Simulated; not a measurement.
## Band structure of NbH2

```
Nb H
1.0
     0.00000    2.28150    2.28150
     2.28150    0.00000    2.28150
     2.28150    2.28150    0.00000
Nb H
1 2
Direct
  0.00000 0.00000 0.00000
  0.25000 0.25000 0.25000
  0.75000 0.75000 0.75000
```

Atoms are numbered in the order listed.

Conventional cell: a = 4.563 Å, b = 4.563 Å, c = 4.563 Å, α = 90.00°, β = 90.00°, γ = 90.00°. Nb (atom 1) is surrounded by 8 H at 1.98 Å. H (atom 2) is surrounded by 4 Nb at 1.98 Å.

The cell is COD entry 9009022, as deposited and not checked against the literature; nothing was relaxed.

Spin polarisation is left out, and whether a magnetic state lies lower isn't shown here.

Theory: DFT, PBE, all-electron LAPW, scalar-relativistic.

The runs use a Γ-centred 15×15×15 k mesh, Fermi–Dirac smearing of 0.03 eV, basis error target 1 meV/atom, no spin polarisation.

Points in fractions of the reciprocal vectors of this cell: Γ (0, 0, 0), X (0.5, 0, 0.5), U (0.625, 0.25, 0.625), K (0.375, 0.375, 0.75), L (0.5, 0.5, 0.5), W (0.5, 0.25, 0.75). The path joins them by straight lines in the order Γ–X–U–K–Γ–L–W–X; legs that retrace an earlier one aren't tabulated. Energies are in eV from the Fermi level.

Problem. Is there a gap?

Solution. none: with an odd electron count and no spin polarisation the bands can't all be full, a metal in this set-up (spin order or a larger cell could open a gap).

Problem. List the levels between -20 and 1 eV at the symmetry points.

Solution. 
Γ: -10.71, -1.36 (×3), -1.25
X: -7.56, -5.09, -4.33
U: -7.15, -5.79, -3.42
K: -7.15, -5.79, -3.42
L: -8.42, -5.01, -1.21 (×2)
W: -6.47 (×2), -3.17, 0.32

Timing: the run behind this (3 atoms in its input) took 23 s of wall time on one thread (processor not recorded). Launch command: `dft run input.yaml --threads 1 --pin off --max-ram 3072MiB --backend cpu --events-out ev --progress --plain --runs-dir out`. The program was a development build.
